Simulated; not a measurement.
# NbPd3: strain energy, fitted

NbPd3, I4/mmm, a = 3.877 Å, c = 7.966 Å. The structure is a COD entry; whether it is the stable form wasn't checked. The program: PBEsol, PAW, 420 eV, Γ-centred 10×10×6 mesh on 8 atoms, Gaussian smearing 0.10 eV; no spin polarisation. Series: biaxial strain in the a-b plane, c and atoms relaxed; x is the strain in per cent. y is the free energy over the unstrained cell, V0 = 14.971 Å³/atom.

```
x (%) y (meV/atom)
 -3.0             ?
 -2.0         13.32
 -1.0          3.21
  0.0          0.00
  1.0          2.83
  2.0         10.90
  3.0         23.50
```

Question: Fit y = c2 x² + c3 x³ to the other rows, turn c2 into a modulus, and predict the missing energy.

Answer: Least squares on the rows shown. y = 3.0376 x² − 0.14361 x³. In eV per unit strain² c2 is 30.38; M is the biaxial modulus (E = M V0 ε²): 30.38 × 160.2 / (14.971) = 325 GPa. At x = -3.0 the fit asked for gives 31.22 meV/atom. The run gave 30.95 meV/atom, so the fit is 0.27 meV/atom too high, 0.87 % of the span of the series, against an rms of 0.06 meV/atom on the fitted rows. The row lies outside the fitted range. With a term in x⁴ added, a fit to the same known rows predicts 31.68 meV/atom, further off still.

Wall-clock times with 8 atoms in the input, where recorded: PBEsol single point, 70 s; PBEsol cell relaxation (6 runs), 4 to 5.2 min each. They ran on one thread of Arm Neoverse V1. Each time covers all that its run computed. The hosts were shared with other jobs. The program was a development build.
